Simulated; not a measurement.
# Structure relaxation of FeSi₂

Method: DFT PBE, scalar-relativistic, plane waves, PAW. Cutoff 420 eV, Γ-centred k mesh, Gaussian smearing, no spin polarisation in the final step.

A relaxed cell is given with its space group left out.

```
CELL_PARAMETERS angstrom
4.93667 -3.88502 0.00000
4.93667 3.88502 0.00000
0.00000 0.00000 7.81711
ATOMIC_POSITIONS crystal
Fe 0.80754 0.19246 0.31255
Fe 0.69246 0.30754 0.81255
Fe 0.30754 0.69246 0.18745
Fe 0.19246 0.80754 0.68745
Fe 0.71647 0.71647 0.00000
Fe 0.78353 0.78353 0.50000
Fe 0.28353 0.28353 0.00000
Fe 0.21647 0.21647 0.50000
Si 0.58163 0.67147 0.72684
Si 0.91837 0.82853 0.22684
Si 0.82853 0.91837 0.77316
Si 0.67147 0.58163 0.27316
Si 0.41837 0.32853 0.27316
Si 0.08163 0.17147 0.77316
Si 0.17147 0.08163 0.22684
Si 0.32853 0.41837 0.72684
Si 0.85442 0.40198 0.54991
Si 0.64558 0.09802 0.04991
Si 0.09802 0.64558 0.95009
Si 0.40198 0.85442 0.45009
Si 0.14558 0.59802 0.45009
Si 0.35442 0.90198 0.95009
Si 0.90198 0.35442 0.04991
Si 0.59802 0.14558 0.54991
```

The zero of energy is the elements' standard structures at the same level; no fitted shifts are applied.

(1) What space group does it have?

(2) What is its formation energy per atom?

(3) Is it a metal?

Answers

(1) Cmce (No. 64). Conventional cell: a = 9.873 Å, b = 7.770 Å, c = 7.817 Å. Fe on Wyckoff site f (4 atoms of the primitive cell) has 8 Si at 2.33–2.43 Å and 2 Fe at 2.99 Å; Fe on Wyckoff site d (4 atoms of the primitive cell) is coordinated by 8 Si at 2.33–2.38 Å and 2 Fe at 2.99 Å; Si on Wyckoff site g (8 atoms of the primitive cell) has 4 Fe at 2.33–2.41 Å and 5 Si at 2.46–2.58 Å; around Si on Wyckoff site g (8 atoms of the primitive cell) lie 4 Fe at 2.33–2.43 Å and 5 Si at 2.49–2.58 Å.

(2) -0.444 eV/atom.

(3) No, the gap on the 6×6×4 mesh is 0.70 eV.

The final run used a 6×6×4 mesh on its 24-atom cell and 0.02 eV smearing.

Cost: 3 runs of about 14 core-minutes in all, on Intel Xeon Platinum 8488C (Sapphire Rapids) (shared hosts).